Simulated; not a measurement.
# Computed properties of LuAl3

```yaml
crystal:
  lattice:
    - [4.16854, 0.00000, 0.00000]
    - [0.00000, 4.16854, 0.00000]
    - [0.00000, 0.00000, 4.16854]
  atoms:
    - { symbol: Lu, position: [0.00000, 0.00000, 0.00000] }
    - { symbol: Al, position: [0.00000, 0.50000, 0.50000] }
    - { symbol: Al, position: [0.50000, 0.50000, 0.00000] }
    - { symbol: Al, position: [0.50000, 0.00000, 0.50000] }
```

Atoms are numbered in the order listed.

Structure from Materials Project entry mp-2805 (possibly hypothetical), not relaxed further.

No spin–orbit coupling, which matters for the heavy atoms here.

Levels of theory: DFT, PBEsol, all-electron LAPW, scalar-relativistic; DFT, PBEsol, PAW with the program's default frozen-core files, scalar-relativistic.

For LAPW: a Γ-centred 10×10×10 k mesh, Fermi–Dirac smearing of 0.05 eV, basis error target 1 meV/atom, no spin polarisation. PAW takes a cutoff of 420 eV at this cell (files made with PBE, cores remade for this functional). The runs share mesh, smearing and spin set-up. Values come from LAPW unless marked.

| Quantity | Value |
| --- | --- |
| Löwdin charges (with 0.08 e of the cell spilling out of the atomic basis, so their sizes and signs hang on that basis) | Lu1 -0.15, Al2 0.08 e |
| Volume per atom | 18.11 Å³ |

Band gap: what does the calculation give?

none: bands cross the Fermi level, a metal.

Give the computed value. Pressure at this cell.

-1.43 GPa.

Give the computed value. Bader charges (from the PAW run).

Lu1 +0.97, Al2 -0.32 e.

Give the computed value. Density of states at the Fermi level (0.2 eV bin).

1.47 states/eV per cell.

Cost: of two timed runs behind this (inputs of 4 atoms), the shorter took 27 s of wall time and the longer 42 s, on one thread (processor not recorded). The program was a development build.
